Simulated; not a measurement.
The system is SrCd.

```
CELL_PARAMETERS angstrom
4.00300 0.00000 0.00000
0.00000 4.00300 0.00000
0.00000 0.00000 4.00300
ATOMIC_POSITIONS crystal
Cd 0.00000 0.00000 0.00000
Sr 0.50000 0.50000 0.50000
```

```yaml
Program: an electronic-structure code
Task: relaxation of cell and atoms
Functional: LDA
Potentials_or_basis: all-electron LAPW, scalar-relativistic
Basis_error_allowed: 0.001 eV/atom
k_mesh: 7 × 7 × 7
Occupations: fermi-dirac, width 0.05 eV
Spin: no spin polarisation
```

At the start: volume 32.07 Å³/atom.

Problem. Where does the relaxation end?

Solution. Over 5 steps the energy falls by 12.9 meV/atom and the volume is 30.00 Å³/atom (-6.5 %); space group Pm-3m (No. 221, to 0.05 Å).

Step by step:
```
step  energy change (eV)  largest force (eV/Å)  volume (Å³)
   1              0.0000                0.0000        64.14
   2             -0.0233                0.0000        61.21
   3             -0.0257                0.0000        59.86
   4             -0.0257                0.0000        60.00
   5             -0.0257                0.0000        60.00
```

Final structure:
```cif
data_structure
_symmetry_space_group_name_H-M 'P 1'
_symmetry_Int_Tables_number 1
_cell_length_a 3.9148
_cell_length_b 3.9148
_cell_length_c 3.9148
_cell_angle_alpha 90.000
_cell_angle_beta 90.000
_cell_angle_gamma 90.000
_cell_volume 60.00
loop_
_atom_site_label
_atom_site_type_symbol
_atom_site_fract_x
_atom_site_fract_y
_atom_site_fract_z
_atom_site_occupancy
Cd1 Cd 0.00000 0.00000 0.00000 1
Sr1 Sr 0.50000 0.50000 0.50000 1
```

The LDA cell relaxation behind this (2 atoms in its input) took 18 s of wall time on one thread of Arm Neoverse V1, with a peak memory of 0.27 GiB. Command: `dft run input.yaml --threads 1 --pin off --max-ram 3072MiB --backend cpu --events-out ev --progress --plain --runs-dir out`. The host was shared with other jobs. The program was a development build.
